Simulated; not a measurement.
## What moves the pressure of CdO?

```yaml
crystal:
  lattice:
    - [0.00000, 2.36099, 2.36099]
    - [2.36099, 0.00000, 2.36099]
    - [2.36099, 2.36099, 0.00000]
  atoms:
    - { symbol: Cd, position: [0.00000, 0.00000, 0.00000] }
    - { symbol: O, position: [0.50000, 0.50000, 0.50000] }
```

Atoms are numbered in the order listed.

Structure from Materials Project entry mp-1132 (possibly hypothetical), not relaxed further.

Level of theory: DFT, PBE, all-electron LAPW, scalar-relativistic.

Sampling and basis: a Γ-centred 13×13×13 k mesh, Fermi–Dirac smearing of 0.05 eV, basis error target 0.25 meV/atom, no spin polarisation.

In this reference run the pressure is 3.9 GPa (positive in compression). Each change below is made alone, on the same k mesh, with fractional coordinates held unless an atom is moved; x, y and z are the Cartesian axes.

**Question.** Order the changes by the shift of the pressure, most negative first.
A. volume scaled by 0.975
B. atom 2 (O) moved by (0.1200, 0.0000, 0.0000) Å
C. volume scaled by 1.025
D. equal xy, yz and zx engineering shear strains of +3 %

**Answer.** C (-3.4 GPa), D (0.0 GPa), B (+0.9 GPa), A (+3.9 GPa).

Timing: 5 timed runs behind this (inputs of 2 atoms) took 20 to 99 s of wall time each (median 27 s), on one thread of Arm Neoverse V1 (where recorded). Launch command of the longest: `dft run input.yaml --threads 1 --pin off --max-ram 2048MiB --backend cpu --events-out ev --progress --plain --runs-dir out`. Some hosts were shared with other jobs. The program was a development build.
